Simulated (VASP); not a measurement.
# Find the fault: YN, molecular dynamics at constant energy

YN, Fm-3m (no. 225), 8 atoms in the cell. PBE, molecular dynamics; PAW potentials Y_sv, N (PBE set).

The run ends normally, but its results are wrong: spread of the conserved energy 2.0 in place of 0.1 meV/atom.

The input:

INCAR:
```
SYSTEM = YN
ALGO = Normal
ANDERSEN_PROB = 0.0
EDIFF = 0.1
ENCUT = 400
GGA = PE
IBRION = 0
ISIF = 2
ISMEAR = 0
ISYM = 0
KPAR = 4
LASPH = .TRUE.
LCHARG = .FALSE.
LREAL = .FALSE.
LWAVE = .FALSE.
MDALGO = 1
NELM = 60
NSW = 40
POTIM = 1.0
PREC = Accurate
RANDOM_SEED = 406860 0 0
SIGMA = 0.05
TEBEG = 1000
```

KPOINTS:
```
Automatic mesh
0
Monkhorst-Pack
  2 2 2
  0 0 0
```

POSCAR:
```
YN
1.0
    4.8770000000      0.0000000000      0.0000000000
    0.0000000000      4.8770000000      0.0000000000
    0.0000000000      0.0000000000      4.8770000000
Y N
4 4
Direct
    0.0000000000      0.0000000000      0.0000000000
    0.0000000000      0.5000000000      0.5000000000
    0.5000000000      0.0000000000      0.5000000000
    0.5000000000      0.5000000000      0.0000000000
    0.5000000000      0.0000000000      0.0000000000
    0.5000000000      0.5000000000      0.5000000000
    0.0000000000      0.0000000000      0.5000000000
    0.0000000000      0.5000000000      0.0000000000
```

Commands:
```
cat potpaw_PBE.64/Y_sv/POTCAR potpaw_PBE.64/N/POTCAR > POTCAR
mpirun -np 4 vasp_std > vasp.out
```

## Answer

Cause: electronic threshold far too loose.

Changes that mend it:
```
- EDIFF = 0.1
+ EDIFF = 1e-05
+ NELMIN = 4
```

The working inputs serve as the yardstick here. Their own meshes and cutoffs needn't be converged.

Cost: 3 timed runs behind this (inputs of 8 atoms) took 67 s to 38 min of wall time each, on 4 MPI ranks of Intel Xeon 6975P-C (Granite Rapids). Among them: PBE relaxation, 38 min. The hosts were shared, so the times are rough.
